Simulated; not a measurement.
The system is MnAu.

```
Au Mn
1.0
     3.18872    0.00000    0.00000
     0.00000    3.18872    0.00000
     0.00000    0.00000    3.30986
Au Mn
1 1
Direct
  0.00000 0.00000 0.00000
  0.50000 0.50000 0.50000
```

The cell comes from a database or a generator and needn't be the stable form of this composition.

Base run:

```yaml
Program: an electronic-structure code
Functional: PBEsol
Potentials_or_basis: all-electron LAPW, scalar-relativistic
Cutoff: 248 eV
Density_cutoff: 992 eV
Basis_error_allowed: 0.001 eV/atom
k_mesh: 8 × 8 × 8
Occupations: fermi-dirac, width 0.05 eV
Spin: collinear spin, ferromagnetic start
Starting_moments: "[0.0, 4.0] μB"
Hubbard_terms: Au d U = 2 eV, Mn d U = 2 eV
```

Its results: band gap on the k mesh none (metal or under the smearing width); pressure -1.6 GPa; net moment 4.44 μB per cell; site moments Au +0.04; Mn +4.32 μB.

Question: The run is repeated on the same cell with these changes: hubbard terms from Au d U = 2 eV, Mn d U = 2 eV to Au d U = 8 eV, Mn d U = 8 eV. What comes out?

Answer: Band gap on the k mesh none (metal or under the smearing width); pressure 12.1 GPa; net moment 4.88 μB per cell; site moments Au +0.02; Mn +4.73 μB.

Caveats: the magnetic state may not be the lowest; U is the effective U less J, on atomic orbitals that reach past the spheres; the U is typed as a test and isn't derived for this compound.

Not every run made on this cell is shown here.

Time and hardware: of two timed runs behind this (inputs of 2 atoms), the shorter took 41 s of wall time and the longer 45 s, on 2 threads of Arm Neoverse V2. Launch command: `dft run input.yaml --threads 2 --pin off --max-ram 6144MiB --backend cpu --events-out ev --progress --plain --runs-dir out`. The hosts were shared, so the times are rough. The program was a development build.
